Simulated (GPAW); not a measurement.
# TiMo (Cmmm) in GPAW: single point with PBE

Aim: the single point of TiMo with PBE.

Program: GPAW 26.7.0. These are calculated values, not measurements. Logs are shortened: lines on timing, memory, paths and dates and some standing lists are left out, and cuts for length are marked. The log counts tension as positive stress, the text compression.

### 1 The crystal as given

It takes space group Cmmm (No. 65, orthorhombic). Conventional cell: a = 3.187 Å, b = 4.721 Å, c = 4.251 Å, α = 90.00°, β = 90.00°, γ = 90.00°. Around Mo (site symmetry mmm) lie 4 Ti at 2.66 Å and 4 Mo at 2.85 Å. Ti (site symmetry mmm) is surrounded by 4 Mo at 2.66 Å and 4 Ti at 2.85 Å.

The cell comes from a database or a generator and needn't be the stable form of this composition.

### 2 Single point, PBE

The input, run.py:

```python
from ase.dft.bandgap import bandgap
from ase.io import read, write
from ase.units import GPa
from gpaw import GPAW, PW

atoms = read('TiMo.xyz')

calc = GPAW(mode=PW(400),
            xc='PBE',
            kpts={'size': (8, 8, 5), 'gamma': True},
            occupations={'name': 'fermi-dirac', 'width': 0.05},
            nbands=26,
            maxiter=120,
            txt='gpaw.txt')
atoms.calc = calc
energy = atoms.get_potential_energy()
forces = atoms.get_forces()
stress = atoms.get_stress()
calc.write('gs.gpw')
write('result.traj', atoms)
print(f'Energy: {energy:.6f} eV')
print('Forces (eV/A):')
print(forces.round(4))
print('Stress (GPa):', (stress / GPa).round(3))
print('Fermi level:', round(calc.get_fermi_level(), 4), 'eV')
print(f'Gap: {bandgap(calc)[0]:.4f} eV, direct: {bandgap(calc, direct=True)[0]:.4f} eV')
```

The input, TiMo.xyz:

```xyz
2
Lattice="1.5935720000 -2.3604228448 0.0000000000 1.5935720000 2.3604228448 0.0000000000 0.0000000000 0.0000000000 4.2507215034" Properties=species:S:1:pos:R:3 pbc="T T T"
Mo     0.0000000000      0.0000000000      0.0000000000
Ti     1.5935720000      0.0000000000      2.1253607517
```

Potentials or basis: GPAW PAW data sets (gpaw-data 1.2.1), pw.

Run with:

```sh
$ OMP_NUM_THREADS=1 python run.py
```

gpaw.txt:

```text
__  _  _
 | _ |_)|_||  |
 |__||  | ||/\| - 26.7.0

Input parameters:
  mode=PW(ecut=400.0),
  kpts=MonkhorstPack(size=(8, 8, 5), gamma=True),
  maxiter=120,
  nbands=26,
  occupations=Occupations(name='fermi-dirac', width=0.05),
  xc=XC(name='PBE')

Diagonalizing LCAO Hamiltonian
Converting LCAO to pw mode

           Ti

       Mo

Atoms  # Å, Bohr magnetons
|   | symbol |        x |        y |        z |    initial magnetic moments |
|---|--------|----------|----------|----------|-----------------------------|
| 0 |     Mo | 0.000000 | 0.000000 | 0.000000 | ( 0.0000,  0.0000,  0.0000) |
| 1 |     Ti | 1.593572 | 0.000000 | 2.125361 | ( 0.0000,  0.0000,  0.0000) |

Unit cell  # Å
| periodic |        x |         y |        z |  lengths |     angles |
|----------|----------|-----------|----------|----------|------------|
|      yes | 1.593572 | -2.360423 | 0.000000 | 2.847994 |  90.000000 |
|      yes | 1.593572 |  2.360423 | 0.000000 | 2.847994 |  90.000000 |
|      yes | 0.000000 |  0.000000 | 4.250722 | 4.250722 | 111.951743 |

Number of symmetries: 8
Symmetry operations  # r_c * U_cc + t_c -> r_c
|   | kind |            matrix            |
|---|------|------------------------------|
| 0 |  E   |  1, 0, 0,  0, 1, 0,  0, 0, 1 |
| 1 |  σ   |  1, 0, 0,  0, 1, 0,  0, 0,-1 |
| 2 |  σ   |  0, 1, 0,  1, 0, 0,  0, 0, 1 |
| 3 |  C2  |  0, 1, 0,  1, 0, 0,  0, 0,-1 |
| 4 |  σ   |  0,-1, 0, -1, 0, 0,  0, 0, 1 |
| 5 |  C2  |  0,-1, 0, -1, 0, 0,  0, 0,-1 |
| 6 |  C2  | -1, 0, 0,  0,-1, 0,  0, 0, 1 |
| 7 |  i   | -1, 0, 0,  0,-1, 0,  0, 0,-1 |

BZ-sampling:
  Number of BZ points: 320
  Number of IBZ points: 63

  Monkhorst-Pack size: [8, 8, 5]
  Monkhorst-Pack shift: [0.0625, 0.0625, 0.0]

K-points  # in reciprocal-cell coordinates
|     |                                coordinates |     weight |
|-----|--------------------------------------------|------------|
|   0 | (  0.00000000,   0.00000000,   0.00000000) | 0.00312500 |
|   1 | (  0.00000000,   0.00000000,   0.20000000) | 0.00625000 |
|   2 | (  0.00000000,   0.00000000,   0.40000000) | 0.00625000 |
|   3 | (  0.12500000,  -0.12500000,   0.00000000) | 0.00625000 |
|   4 | (  0.12500000,  -0.12500000,   0.20000000) | 0.01250000 |
|   5 | (  0.12500000,  -0.12500000,   0.40000000) | 0.01250000 |
|   6 | (  0.12500000,   0.00000000,   0.00000000) | 0.01250000 |
|   7 | (  0.12500000,   0.00000000,   0.20000000) | 0.02500000 |
|   8 | (  0.12500000,   0.00000000,   0.40000000) | 0.02500000 |
|   9 | (  0.12500000,   0.12500000,   0.00000000) | 0.00625000 |
| ... |                                            |            |
|  62 | (  0.50000000,   0.50000000,   0.40000000) | 0.00625000 |

Plane wave coefficients: 591
Cutoff: 400.0 eV

Spin-components: 1 (collinear spins)
Bands:           26
Projectors:      12
Spin-degeneracy: 2
Datatype:        complex128

Parallelization:
  kpt:    1
  domain: 1
  band:   1

Density:
  Valence electrons: 26.0
  Components: 1
  Grid points: [14 14 20]
  Charge: 0.0  # |e|

Potential:
  Grid points: [14 14 20]

species:
  Mo:
    name:    Molybdenum
    Z:       42.0
    valence: 14
    core:    28
    charge:  0.0  # [|e|]
    compensation charges:
      type: gauss
      rc: 0.38  # [Å]
      lmax: 2
    cutoffs:
      filter: 2.16  # [Å]
      core: 1.42  # [Å]
    projectors
    | kind |    occ | energy [eV] | rcut [Å] |
    |------|--------|-------------|----------|
    |   4s |  2.000 |     -64.307 |    1.238 |
    |   5s |  1.000 |      -4.084 |    1.238 |
    |   4p |  6.000 |     -38.491 |    1.296 |
    |   5p |  0.000 |      -1.044 |    1.296 |
    |   4d |  5.000 |      -3.754 |    1.296 |
    |    d |        |      23.458 |    1.296 |

    Using partial waves for Mo as LCAO basis

  Ti:
    name:    Titanium
    Z:       22.0
    valence: 12
    core:    10
    charge:  0.0  # [|e|]
    compensation charges:
      type: gauss
      rc: 0.38  # [Å]
      lmax: 2
    cutoffs:
      filter: 2.23  # [Å]
      core: 1.02  # [Å]
    projectors
    | kind |    occ | energy [eV] | rcut [Å] |
    |------|--------|-------------|----------|
    |   3s |  2.000 |     -62.623 |    1.270 |
    |   4s |  2.000 |      -4.466 |    1.270 |
    |   3p |  6.000 |     -38.862 |    1.058 |
    |   4p |  0.000 |      -1.466 |    1.058 |
    |   3d |  2.000 |      -4.258 |    1.058 |
    |    d |        |      22.953 |    1.058 |

    Using partial waves for Ti as LCAO basis

Reference energy: -133358.086913  # eV

eigensolver:
  PPCG
  Converge bands: occupied
  niter=2

density mixing:
  MSR1-Mixer
  Pratt-step length: 0.05
  Maximum mixing coefficient: 0.75
  Old densities: 10
  SVD Regularization: 0.005
  Good broyden scale: 1.0
  Trust region scale: 1.0
  Backstep threshold: 4.0
  History deletion threshold: 6.0
  Fourier metric: weight=20.0, sigma=0.015

occupation numbers:
  Fermi-Dirac:
    width: 0.0500  # eV

poisson solver:
  ecut: 3200.0  # eV

xc functional:
  name: PBE with 2 nearest neighbor stencil

convergence criteria:
- Maximum [total energy] change in last 3 cyles: 0.0005 eV / valence electron
- Maximum integral of absolute [dens]ity change: 0.0001 electrons / valence electron
- Maximum integral of absolute [eigenst]ate change: 4e-08 eV^2 / valence electron
maximum number of iterations: 120

SCF iterations
|iter     | |      energy | eigst |  dens |
|---------|-|-------------|-------|-------|
|iter:   1| |  -19.784293 | +0.18 |       |
|iter:   2| |  -19.009602 | -2.01 | -0.98 |
|iter:   3| |  -18.249367 | -1.87 | -1.12 |
|iter:   4| |  -17.987391 | -1.80 | -1.37 |
|iter:   5| |  -17.990294 | -3.83 | -1.94 |
|iter:   6| |  -17.993632c| -3.63 | -2.14 |
|iter:   7| |  -17.993731c| -5.55 | -3.07 |
|iter:   8| |  -17.993748c| -6.32 | -3.59 |
|iter:   9| |  -17.993747c| -7.81c| -4.33c|

Converged in 9 steps
Energy contributions relative to reference atoms: (reference = -133358.086913)

Energy contributions:
  Kinetic:          -7.625073
  Coulomb:           2.870100
  Zero:             -0.153299
  External:          0.000000
  Xc:              -13.075281
  Entropy:          -0.020389
  Spinorbit:         0.000000
  ----------------------------
  Free energy:     -18.003942
  Extrapolated:    -17.993747

dipole moment: (-11.893449, -0.000000, -15.862396)  # |e|*Ang

Fermi level: 10.897
Eigenvalues  # (at kpt = [0.000, 0.000, 0.000])
| band index |      eig [eV] | occ [0-2] |
|------------|---------------|-----------|
|          0 |       -49.529 |     2.000 |
|        ... |               |           |
|          5 |       -21.520 |     2.000 |
|          6 |       -21.512 |     2.000 |
|          7 |       -21.468 |     2.000 |
|          8 |         4.584 |     2.000 |
|          9 |         7.111 |     2.000 |
|         10 |         9.138 |     2.000 |
|         11 |        10.413 |     2.000 |
|         12 |        10.850 |     1.438 |
|         13 |        11.953 |     0.000 |
|         14 |        13.150 |     0.000 |
|         15 |        13.224 |     0.000 |
|         16 |        13.566 |     0.000 |
|         17 |        13.802 |     0.000 |
|         18 |        13.876 |     0.000 |
|         19 |        16.283 |     0.000 |
|         20 |        22.694 |     0.000 |
|        ... |               |           |
|         25 |        32.858 |     0.000 |

No gap
No difference between direct/indirect transitions

Forces  # eV/Ang
|        x |       y |       z |
|----------|---------|---------|
| -0.00000 | 0.00000 | 0.00000 |  # Mo   0
|  0.00000 | 0.00000 | 0.00000 |  # Ti   1

Stress tensor  # eV/Ang^3
|        x |        y |        z |
|----------|----------|----------|
| 0.020044 | 0.000000 | 0.000000 |
| 0.000000 | 0.016841 | 0.000000 |
| 0.000000 | 0.000000 | 0.003175 |

# Writing to gs.gpw (mode='')
```

Run time: 15 s. Hardware: 1 thread of Arm Neoverse V2, shared host; peak memory 0.15 GiB.

The run converged, but some of its settings lie outside the range that counts as converged, so its numbers aren't taken as properties of the crystal.

What came out:

```
Free energy            : -18.0039 eV
Pressure               : -2.1 GPa
Band gap on the k mesh : none (metal or under the smearing width)
```

Caveat: the cutoff is short for stress and forces, so pressures can be off by a GPa or more.
